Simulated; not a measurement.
Ionic part of the dielectric constant of HgO at 2 GPa, mode by mode

The calculation used DFT PBE, scalar-relativistic, plane waves, PAW. Plane waves to 420 eV; Γ-centred k mesh 9×9×4; fixed occupations. No spin polarisation. Phonons by linear response, acoustic sum rule imposed.

The structure is trigonal, space group P3_121 (No. 152). Conventional cell: a = 3.675 Å, b = 3.675 Å, c = 8.850 Å, α = 90.00°, β = 90.00°, γ = 120.00°. Around Hg (site symmetry 2) lie 2 O at 2.04 Å. O (site symmetry 2) has 2 Hg at 2.04 Å as nearest neighbours.

Spin–orbit coupling is left out, which matters for heavy elements.

The primitive cell has V = 103.52 Å³ and ε∞,xx = 5.215. Each polar mode adds Δε = (4.92064×10⁷/V)·S/ν² along x, with S its oscillator strength in e²/amu, ν in cm⁻¹ and V in Å³.

**Question.** From these modes, find each Δε and ε0,xx.
```json
{"ν (cm⁻¹)": "49.4", "S_xx (e²/amu)": "0.00136"}
{"ν (cm⁻¹)": "103.2", "S_xx (e²/amu)": "0.00206"}
{"ν (cm⁻¹)": "159.6", "S_xx (e²/amu)": "0.1694"}
{"ν (cm⁻¹)": "438.1", "S_xx (e²/amu)": "0.2024"}
{"ν (cm⁻¹)": "569.5", "S_xx (e²/amu)": "0.1294"}
```

**Answer.**
| ν (cm⁻¹) | Δε |
| --- | --- |
| 49.4 | 0.26 |
| 103.2 | 0.09 |
| 159.6 | 3.16 |
| 438.1 | 0.50 |
| 569.5 | 0.19 |

The sum is 4.210, so ε0,xx = 9.43; the run's tensor has 9.42.

**Question.** Where do the longitudinal modes lie for a wave vector along x?

**Answer.** At 50, 104, 197, 458, 582 cm⁻¹. The Lyddane–Sachs–Teller product Π(ν_LO/ν_TO)² = 1.81 matches ε0/ε∞ = 1.81.

This form isn't the usual stable structure of the compound at low pressure.

Run time: the PBE phonon run behind this took 6.1 min (wall time) on 2 threads (processor not recorded). The program was a development build.
